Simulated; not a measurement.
Set up this calculation, as the native input.

```yaml
Task: band structure
Functional: PBEsol
Potentials_or_basis: built-in PAW
Cutoff: "420 eV (not typed: the program's choice for these potentials)"
k_mesh: 9 × 9 × 9
Occupations: fermi-dirac, width 0.05 eV
Spin: collinear spin, ferromagnetic start
Starting_moments: "[1.0, 1.0, 1.0, 0.0, 0.0] μB"
Path: "[[\"G\", \"X\", \"Y\", \"S\", \"G\", \"Z\", \"S1\", \"N\", \"P\", \"Y1\", \"Z\"], [\"X\", \"P\"]]"
Points_for_each_segment_of_the_path: 14
```

YbGe2Ru2:

```
Yb Ru Ge
1.0
    -2.10150    2.10150    4.88150
     2.10150   -2.10150    4.88150
     2.10150    2.10150   -4.88150
Yb Ru Ge
1 2 2
Direct
  0.00000 0.00000 0.00000
  0.25000 0.75000 0.50000
  0.75000 0.25000 0.50000
  0.62500 0.62500 0.00000
  0.37500 0.37500 0.00000
```

One way to write it, as run:

input.yaml

```yaml
crystal:
  lattice:
    - [-2.1015, 2.1015, 4.8815]
    - [2.1015, -2.1015, 4.8815]
    - [2.1015, 2.1015, -4.8815]
  atoms:
    - { symbol: Yb, position: [0.0, 0.0, 0.0], spin: 1.0 }
    - { symbol: Ru, position: [0.25, 0.75, 0.5], spin: 1.0 }
    - { symbol: Ru, position: [0.75, 0.25, 0.5], spin: 1.0 }
    - { symbol: Ge, position: [0.625, 0.625, 0.0] }
    - { symbol: Ge, position: [0.375, 0.375, 0.0] }
hamiltonian:
  xc: pbesol
  pseudopotentials: { kind: paw }
magnetization:
  spin_polarized: true
kpoints:
  mp_grid: { grid: [9, 9, 9] }
  band_path:
    path:
      - [[0.0, 0.0, 0.0], [0.0, 0.0, 0.5], [-0.0926663817, 0.0926663817, 0.5], [-0.2963331909, 0.2963331909, 0.2963331909], [0.0, 0.0, 0.0], [0.5, 0.5, -0.5], [0.2963331909, 0.7036668091, -0.2963331909], [0.0, 0.5, 0.0], [0.25, 0.25, 0.25], [0.5, 0.5, -0.0926663817], [0.5, 0.5, -0.5]]
      - [[0.0, 0.0, 0.5], [0.25, 0.25, 0.25]]
    npoints: 14
scf:
  occupations: { method: fermi_dirac, width: 0.05 }
  n_extra_bands: 12
output:
  forces: true
  stress: true
  eigenvalues: true
  fatbands: true
```

Potentials or basis: built-in PAW.

Command:

```console
$ dft run input.yaml --threads 2 --pin off --max-ram 5632MiB --backend cpu --events-out ev --progress --plain --runs-dir out
```

Results of the run:

```yaml
Pressure: -0.4 GPa
Largest_force: 0.800 eV/Å
Band_gap_on_the_k_mesh: none (metal or under the smearing width)
Net_moment: 0.00 μB per cell
Absolute_moment: 0.00 μB per cell
```

Caveat: spin-orbit coupling is left out, which moves the levels of the heavy elements; the cell's inner coordinates are idealised or old, which leaves forces on the atoms; without U or exact exchange the f levels are misplaced, which can close gaps and shift moments and volumes; the PAW data sets come from PBE, with cores solved anew for the run's functional, which leaves a small shift of forces and pressure; the starting moments weren't kept.

It took 95 s on 2 threads of Arm Neoverse V2, on a shared host, peak memory 0.86 GiB.
